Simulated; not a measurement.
Set up this calculation, as the native input.

| Item | Value |
| --- | --- |
| Task | relaxation of cell and atoms |
| Functional | PBEsol |
| Potentials or basis | built-in PAW |
| Cutoff | 420 eV (not typed: the program's choice for these potentials) |
| k mesh | 7 × 7 × 7 |
| Occupations | fermi-dirac, width 0.05 eV |
| Spin | collinear spin, ferromagnetic start |
| Starting moments | [7.0, 0.0, 0.0, 0.0] μB |
| Target pressure | 10 GPa |
| Target pressure (GPa) | 10 |

GdPd3:

```
Gd Pd
1.0
     4.08000    0.00000    0.00000
     0.00000    4.08000    0.00000
     0.00000    0.00000    4.08000
Gd Pd
1 3
Direct
  0.00000 0.00000 0.00000
  0.50000 0.50000 0.00000
  0.50000 0.00000 0.50000
  0.00000 0.50000 0.50000
```

One way to write it, as run:

input.yaml

```yaml
crystal:
  lattice:
    - [4.08, 0.0, 0.0]
    - [0.0, 4.08, 0.0]
    - [0.0, 0.0, 4.08]
  atoms:
    - { symbol: Gd, position: [0.0, 0.0, 0.0], spin: 7.0 }
    - { symbol: Pd, position: [0.5, 0.5, 0.0] }
    - { symbol: Pd, position: [0.5, 0.0, 0.5] }
    - { symbol: Pd, position: [0.0, 0.5, 0.5] }
hamiltonian:
  xc: pbesol
  pseudopotentials: { kind: paw }
magnetization:
  spin_polarized: true
kpoints:
  mp_grid: { grid: [7, 7, 7] }
scf:
  occupations: { method: fermi_dirac, width: 0.05 }
output:
  forces: true
  stress: true
  eigenvalues: true
relax:
  f_tol: 0.01
  max_steps: 40
  cell: { stress_tol: 0.05, p_target: 10.0 }
```

Potentials or basis: built-in PAW.

The run is started by

```console
$ dft run input.yaml --threads 2 --pin off --max-ram 5632MiB --backend cpu --events-out ev --progress --plain --runs-dir out
```

Results of the run:

```yaml
Relaxed_volume: 15.90 Å³/atom
Relaxed_cell: a = 3.992 Å, b = 3.992 Å, c = 3.992 Å, α = 90.00°, β = 90.00°, γ = 90.00°
Space_group_after_relaxing_to_0.05_Å: Pm-3m (No. 221)
Energy_change_on_relaxing_the_enthalpy_is_what_falls: +28.6 meV/atom
Ionic_steps: 5
Pressure_after_relaxing: 10.0 GPa
Band_gap_on_the_k_mesh: none (metal or under the smearing width)
Net_moment: 7.05 μB per cell
Absolute_moment: 7.06 μB per cell
Site_moments: Gd +6.91; Pd +0.01 μB
```

Caveat: the plane-wave basis is chosen anew once the cell has moved, so the energies of steps on either side of that aren't comparable; spin-orbit coupling is left out, which moves the levels of the heavy elements; without U or exact exchange the f levels are misplaced, which can shift volumes; the PAW data sets come from PBE, with cores solved anew for the run's functional, which leaves a small shift of forces and pressure.

Wall time 31 s on 2 threads of Arm Neoverse V1, with other jobs on the host, peak memory 0.43 GiB.
